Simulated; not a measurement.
NaBi under changes of volume

One of the cells (28.218 Å³/atom); the others are scaled copies at fixed shape and fractional positions:

```
Bi Na
1.0
     3.40520    0.00000    0.00000
     0.00000    3.40520    0.00000
     0.00000    0.00000    4.86714
Bi Na
1 1
Direct
  0.00000 0.00000 0.00000
  0.50000 0.50000 0.50000
```

The cell is a database's computed one.

| Item | Value |
| --- | --- |
| Program | unnamed code |
| Functional | HF |
| Potentials or basis | built-in PAW |
| Cutoff | 420 eV (not typed: the program's choice for these potentials) |
| k mesh | 4 × 4 × 3 |
| Occupations | fermi-dirac, width 0.05 eV |
| Spin | no spin polarisation |

```tsv
volume (Å³/atom)	energy over the lowest point (meV/atom)	pressure (GPa)
26.525	86.76	7.0
27.090	?	?
27.654	45.30	4.9
28.218	29.72	4.0
28.783	17.16	3.2
29.347	7.34	2.4
29.911	0.00	1.7
```

What does the run at 27.090 Å³/atom give?

Energy over the lowest point 64.20 meV/atom; pressure 5.9 GPa.

Worked out: A Birch-Murnaghan fit of order 3 (a polynomial in V^(-2/3)) to the other rows has no minimum within the range. It gives 64.18 meV/atom at 27.090 Å³/atom, against the run's 64.20, and -dE/dV = 5.9 GPa, against 5.9.

Energies are extrapolated to zero smearing.

Caveats: all runs use coarse meshes; the PAW data sets come from PBE, with cores solved anew for the run's functional, which leaves a small shift of forces and pressure; the thresholds are loose for stress.

Run times: 7 timed runs behind this (HF single point; inputs of 2 atoms) needed 15 to 16 s of wall time each (median 15 s), on 2 threads of Arm Neoverse V1. Launch command: `dft run input.yaml --threads 2 --pin off --max-ram 5632MiB --backend cpu --events-out ev --progress --plain --runs-dir out`. The hosts were shared, and the program was a development build.
